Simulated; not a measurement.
SnS:

```
Sn S
1.0
     2.07400   -5.74000    0.00000
     2.07400    5.74000    0.00000
     0.00000    0.00000    4.17700
Sn S
2 2
Direct
  0.12000 0.88000 0.75000
  0.88000 0.12000 0.25000
  0.34900 0.65100 0.75000
  0.65100 0.34900 0.25000
```

Measurements of this composition are mostly on another form, of space group No. 62.

* Program: an electronic-structure code
* Task: relaxation of cell and atoms
* Functional: PBEsol
* Potentials or basis: built-in PAW
* Cutoff: 420 eV (not typed: the program's choice for these potentials)
* k mesh: 7 × 7 × 7
* Occupations: fermi-dirac, width 0.05 eV
* Spin: no spin polarisation

At the start: volume 24.86 Å³/atom.

Question: Where does the relaxation end?

Answer: It ends after 6 steps and the volume is 23.06 Å³/atom (-7.2 %); space group Cmcm (No. 63, to 0.05 Å).

Step by step:
```
step  energy change (eV)  largest force (eV/Å)  volume (Å³)
   1              0.0000                0.4910        99.45
   2             -0.1189                0.0898        93.80
   3             -0.1255                0.0254        92.03
   4             -0.1256                0.0115        92.30
   5             -0.1257                0.0017        92.25
   6             -0.1245                0.0013        92.25
```

Final structure:
```yaml
crystal:
  lattice:
    - [2.01925, -5.65686, 0.00000]
    - [2.01925, 5.65686, 0.00000]
    - [0.00000, 0.00000, 4.03788]
  atoms:
    - { symbol: Sn, position: [0.12343, 0.87657, 0.75000] }
    - { symbol: Sn, position: [0.87657, 0.12343, 0.25000] }
    - { symbol: S, position: [0.35231, 0.64769, 0.75000] }
    - { symbol: S, position: [0.64769, 0.35231, 0.25000] }
```

Caveat: the plane-wave basis is chosen anew once the cell has moved, so the energies of steps on either side of that aren't comparable; the PAW data sets come from PBE, with cores solved anew for the run's functional, which leaves a small shift of forces and pressure.

Time and hardware: the PBEsol cell relaxation behind this (4 atoms in its input) took 65 s of wall time on 2 threads of AMD EPYC (Zen 3), with a peak memory of 0.5 GiB. Launch command: `dft run input.yaml --threads 2 --pin off --max-ram 5632MiB --backend cpu --events-out ev --progress --plain --runs-dir out`. The host was shared, so the time is rough. The program was a development build.
